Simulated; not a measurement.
**Density of states of ZrAl**

```cif
data_structure
_symmetry_space_group_name_H-M 'Cmcm'
_symmetry_Int_Tables_number 63
_cell_length_a 3.3787
_cell_length_b 10.8957
_cell_length_c 4.2631
_cell_angle_alpha 90.000
_cell_angle_beta 90.000
_cell_angle_gamma 90.000
_cell_volume 156.94
loop_
_atom_site_label
_atom_site_type_symbol
_atom_site_symmetry_multiplicity
_atom_site_Wyckoff_symbol
_atom_site_fract_x
_atom_site_fract_y
_atom_site_fract_z
_atom_site_occupancy
Zr1 Zr 4 c 0.00000 0.84068 0.75000 1
Al1 Al 4 c 0.00000 0.57128 0.75000 1
```

The runs use the primitive cell with vectors (1.689, -5.448, 0.000), (1.689, 5.448, 0.000), (0.000, 0.000, 4.263) Å, to which the k mesh refers.

Symmetry: Cmcm, No. 63, orthorhombic system. The conventional cell has a = 3.379 Å, b = 10.896 Å, c = 4.263 Å, α = 90.00°, β = 90.00°, γ = 90.00°. Around Zr (site symmetry m2m) lie 7 Al at 2.88 to 3.03 Å. Al (site symmetry m2m) has 2 Al at 2.64 Å and 7 Zr at 2.88 to 3.03 Å as nearest neighbours.

The cell is the one relaxed in the Materials Project (mp-11233), not relaxed further here; entries there can be hypothetical.

Level of theory: DFT, PBE, all-electron LAPW, scalar-relativistic.

Settings: a Γ-centred 11×11×9 k mesh, Fermi–Dirac smearing of 0.05 eV, basis error target 0.5 meV/atom, no spin polarisation.

Problem. Which of the resolved shells contributes most within 0.3 eV of the Fermi level?

Solution. Zr 4d, with 78 % of all states there; Al 3p follows with 15 %.

Problem. Where is the centre of the filled Zr 4d states between -14 eV and the top of the filled states?

Solution. -1.62 eV from the Fermi level.

Problem. Tabulate the density of states.

Solution. States per eV and cell, averaged over 0.4 eV, from -5.8 to 2.0 eV, with energies (bin centres) from the Fermi level; empty bins are left out. The partial columns, the largest 5 alone, are projections on Löwdin-orthogonalised atomic shells (those that the program's projection atoms carry: the occupied ones and, for some elements, an empty d or f shell; other empty shells have no column), summed over atoms of an element. Weights on diffuse s and p shells depend on that basis and aren't pure angular character.
```
E (eV)  total  Zr 4d  Al 3p  Al 3s  Zr 5s  Zr 4p
  -5.7   0.90   0.18   0.20   0.45   0.04   0.02
  -5.3   0.91   0.19   0.25   0.38   0.06   0.02
  -4.9   1.02   0.22   0.28   0.38   0.09   0.02
  -4.5   1.42   0.42   0.35   0.51   0.10   0.02
  -4.1   0.96   0.32   0.25   0.29   0.07   0.01
  -3.7   1.31   0.38   0.53   0.20   0.15   0.01
  -3.3   0.51   0.12   0.24   0.05   0.08   0.01
  -2.9   1.28   0.38   0.60   0.11   0.14   0.02
  -2.5   2.42   0.83   1.12   0.17   0.23   0.03
  -2.1   2.54   1.11   1.06   0.12   0.19   0.03
  -1.7   3.40   1.58   1.51   0.09   0.14   0.04
  -1.3   3.64   1.97   1.45   0.07   0.05   0.05
  -0.9   3.14   1.92   1.03   0.03   0.08   0.04
  -0.5   4.35   3.00   0.96   0.07   0.17   0.04
  -0.1   4.18   3.24   0.63   0.07   0.06   0.03
   0.3   1.68   1.34   0.25   0.03   0.02   0.01
   0.7   2.13   1.70   0.32   0.03   0.02   0.01
   1.1   2.38   1.93   0.32   0.03   0.02   0.01
   1.5   2.35   1.98   0.23   0.02   0.02   0.00
   1.9   3.22   2.65   0.32   0.05   0.07   0.00
```

Time and hardware: the run behind this (4 atoms in its input) took 2 min of wall time on one thread (processor not recorded). The program was a development build.
